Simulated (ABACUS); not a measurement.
Wanted: the native input for an ABACUS 3.10.1 run.

```yaml
Task: single point
Functional: LDA
Potentials_or_basis: GBRV ultrasoft 1.5 LDA
Cutoff: 544 eV
Density_cutoff: 4354 eV
Basis: plane waves
k_mesh: 6 × 6 × 4
Occupations: fermi-dirac, width 0.05 eV
Spin: no spin polarisation
Radial_cutoff_of_the_potentials_pseudo_rcut: 10 bohr
SCF_threshold_on_the_density: 1e-08
Max_SCF_steps: 100
Eigensolver: dav
Mixing: broyden
Mixing_share: 0.7
Symmetry_key: 1
Bands: 33
```

The system is PtS.

```
CELL_PARAMETERS angstrom
3.49446 0.00000 0.00000
0.00000 3.49446 0.00000
0.00000 0.00000 6.11629
ATOMIC_POSITIONS crystal
Pt 0.00000 0.50000 0.00000
Pt 0.50000 0.00000 0.50000
S 0.00000 0.00000 0.25000
S 0.00000 0.00000 0.75000
```

The cell comes from a database or a generator and needn't be the stable form of this composition.

These files were run (other wordings do the same):

INPUT

```
INPUT_PARAMETERS
suffix              PtS
calculation         scf
basis_type          pw
pseudo_dir          ./
symmetry            1
dft_functional      pz
ecutwfc             40
pseudo_rcut         10
nspin               1
nbands              33
ks_solver           dav
smearing_method     fd
smearing_sigma      0.00367493
scf_thr             1e-08
scf_nmax            100
mixing_type         broyden
mixing_beta         0.7
cal_force           1
cal_stress          1
ecutrho             320
out_chg             1
kpar                4
```

STRU

```
ATOMIC_SPECIES
Pt 195.0840 pt_lda_v1.4.uspp.F.UPF
S 32.0600 s_lda_v1.4.uspp.F.UPF

LATTICE_CONSTANT
1.8897261246

LATTICE_VECTORS
3.4944617300 0.0000000000 0.0000000000
0.0000000000 3.4944617300 0.0000000000
0.0000000000 0.0000000000 6.1162938900

ATOMIC_POSITIONS
Direct

Pt
0.0
2
0.0000000000 0.5000000000 0.0000000000 1 1 1
0.5000000000 0.0000000000 0.5000000000 1 1 1

S
0.0
2
0.0000000000 0.0000000000 0.2500000000 1 1 1
0.0000000000 0.0000000000 0.7500000000 1 1 1
```

KPT

```
K_POINTS
0
Gamma
6 6 4 0 0 0
```

Potentials or basis: GBRV ultrasoft 1.5 LDA, plane waves.

Launch:

```sh
$ OMP_NUM_THREADS=1 mpirun -np 4 abacus > log
```

Results of the run:

| Item | Value |
| --- | --- |
| Pressure | -6.4 GPa |
| Band gap on the k mesh | 0.38 eV, direct |

Caveat: spin-orbit coupling is left out, which moves the levels of the heavy elements.

Wall time 36 s on 4 MPI ranks on Intel(R) Xeon(R) 6975P-C (Granite Rapids), with other jobs on the host, peak memory 1 GiB a rank.
